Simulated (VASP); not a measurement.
Runs of VASP 6.6.1 on ZnNi. It takes space group Pm-3m (No. 221, cubic). Conventional cell: a = 2.889 Å, b = 2.889 Å, c = 2.889 Å, α = 90.00°, β = 90.00°, γ = 90.00°. Zn (site symmetry m-3m) is surrounded by 8 Ni at 2.50 Å. Ni (site symmetry m-3m) has 8 Zn at 2.50 Å as nearest neighbours. The cell comes from a database or a generator and needn't be the stable form of this composition.

| task | cell | gap on the mesh (eV) | pressure (GPa) |
| --- | --- | --- | --- |
| single point | as given | none | -5.7 |
| single point | volume scaled by 0.98 | none | (a) |
| electric field gradients | as given | none | -5.7 |
| single point | volume scaled by 1.02 | none | -8.3 |

Alike in all rows: level r2SCAN; potentials or basis VASP PAW PBE potentials, release 64 (Zn, Ni); no spin polarisation; k mesh 13 × 13 × 13; cutoff (eV) 520; smearing fermi-dirac 0.08 eV.

Q: Estimate the missing entries.

A: (a) -2.7.

Caveats: the PAW data sets were made with another functional, which shifts forces and pressure a little.

A gap of «none» marks a metal or a gap under the smearing width.

Cost: 4 timed runs behind this (inputs of 2 atoms) took 51 to 66 s of wall time each, on one MPI rank of Intel Xeon Platinum 8559C (Emerald Rapids). Launch command: `mpirun -np 1 vasp_std > vasp.out`. The hosts were shared, so the times are rough.
